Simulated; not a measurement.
## BN: the effect of functional

The system is BN.

```
CELL_PARAMETERS angstrom
2.46448 0.00000 0.00000
-1.23224 2.13430 0.00000
0.00000 0.00000 6.54602
ATOMIC_POSITIONS crystal
N 0.66667 0.33333 0.25000
N 0.33333 0.66667 0.75000
B 0.66667 0.33333 0.75000
B 0.33333 0.66667 0.25000
```

The cell isn't the ideal one: volume scaled by 0.96.

Alike in all runs:

* Program: an electronic-structure code
* Task: single point
* Potentials or basis: all-electron LAPW, scalar-relativistic
* Basis error allowed: 0.002 eV/atom
* k mesh: 12 × 12 × 4
* Occupations: fermi-dirac, width 0.05 eV
* Spin: no spin polarisation

```csv
functional,cutoff,gap on the mesh (eV),pressure (GPa)
LDA,496 eV (chosen from the basis error),?,?
PBEsol,494 eV (chosen from the basis error),4.23,13.1
r2SCAN,494 eV (chosen from the basis error),4.89,12.2
```

Problem. What does the run with functional LDA give?

Solution. gap on the mesh 4.14 eV; pressure 7.8 GPa.

Caveats: this functional lacks dispersion, which binds the layers, so the pressure and a relaxed spacing across them are unreliable (some runs).

A k mesh can miss the band edges.

Wall-clock times with 4 atoms in the input: PBEsol single point, 8.7 s on 2 threads of Arm Neoverse V1; LDA single point, 8.9 s on 2 threads of Arm Neoverse V2; r2SCAN single point, 10 s on 2 threads of Arm Neoverse V2. This isn't a like-for-like benchmark. The hosts were shared with other jobs. The program was a development build.
